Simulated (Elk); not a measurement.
The cell comes from COD entry 1537611, which wasn't checked; take it as a given geometry.

A run on PrSb: DFT, PBE, all-electron APW+lo, Dirac cores, scalar-relativistic bands (Elk 11.2.3 with local patches). The input:

```
tasks
  0
  110
  115
  15

xctype
  20

rgkmax
  8.0

gmaxvr
  16.0

lmaxapw
  10

lmaxo
  7

lmaxi
  3

nrmtscf
  2.0

nempty
  8

epspot
  1e-06

epsengy
  1e-05

maxscl
  60

hmaxvr
  6.0

lradstp
  4

swidth
  0.003

mixtype
  0

beta0
  0.05

reducebf
  0.5

spinpol
  .true.

tforce
  .true.

sppath
  './'

avec
  0.00000000000 6.01027393937 6.01027393937
  6.01027393937 0.00000000000 6.01027393937
  6.01027393937 6.01027393937 0.00000000000

atoms
  2
  'Pr.in'
  1
  0.000000000000 0.000000000000 0.000000000000   0.000 0.000 -0.500
  'Sb.in'
  1
  0.500000000000 0.500000000000 0.500000000000   0.000 0.000 0.000

ngridk
  8 8 8
```

Sphere radii set in the species files: Sb 2.60, Pr 2.80 bohr.

Total energy and RMS change of the potential by loop (first and last loops):

```
loop         E (Ha)  RMS ΔV (Ha)
   1  -15722.339886            –
   2  -15724.375510     2.12e+00
   3  -15726.111684     1.95e+00
   4  -15726.704205     1.84e+00
   5  -15726.951705     1.74e+00
  53  -15726.588935     1.48e-01
  54  -15726.585175     1.40e-01
  55  -15726.581632     1.33e-01
  56  -15726.578298     1.27e-01
  57  -15726.575161     1.20e-01
  58  -15726.572213     1.14e-01
  59  -15726.569430     1.09e-01
  60  -15726.566808            –
```

Did this run give a result to trust?

No. The loop stopped after 60 iterations without meeting its targets: with linear mixing, beta0 = 0.05 the potential settles too slowly.

Cost: the Elk run behind this (2 atoms in its input) lasted 6.2 min of wall time on one thread of Arm Neoverse N1. Command: `OMP_NUM_THREADS=1 elk`. The host was shared with other jobs, which can slow a run.
